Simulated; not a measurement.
## ZrO$_{2}$ (P4_2/nmc) at 2 levels of theory

One geometry, relaxed with PBE; plane waves with PAW potentials, scalar-relativistic. No spin polarisation. Gaps are the least over mesh and band path; pressure is positive in compression.

```
Zr O
1.0
     3.62103    0.00000    0.00000
     0.00000    3.62103    0.00000
     0.00000    0.00000    5.28280
Zr O
2 4
Cartesian
  0.0000 0.0000 0.0000
  1.8105 1.8105 2.6414
  0.0000 1.8105 1.0184
  0.0000 1.8105 3.6598
  1.8105 0.0000 1.6230
  1.8105 0.0000 4.2644
```

```json
{"level": "PBE", "cutoff (eV)": "420", "k mesh": "6×6×4", "gap (eV)": "4.04", "pressure (GPa)": "0.0"}
```

Q: What comes out on the same cell with r2SCAN?

A:
```tsv
level	cutoff (eV)	k mesh	gap (eV)	pressure (GPa)
r2SCAN	500	6×6×4	4.58	-3.9
```

Another cell of ZrO2 relaxed alike, in Pca2_1, lies 13 meV/atom lower, so this cell isn't the stable form at this level.

It was relaxed from a cell as deposited in COD.

Time and hardware: 4 of the runs behind this (inputs of 6 to 12 atoms) took 11 to 92 s of wall time each, on one thread of Intel Xeon Platinum 8488C (Sapphire Rapids). The hosts were shared, and the program was a development build.
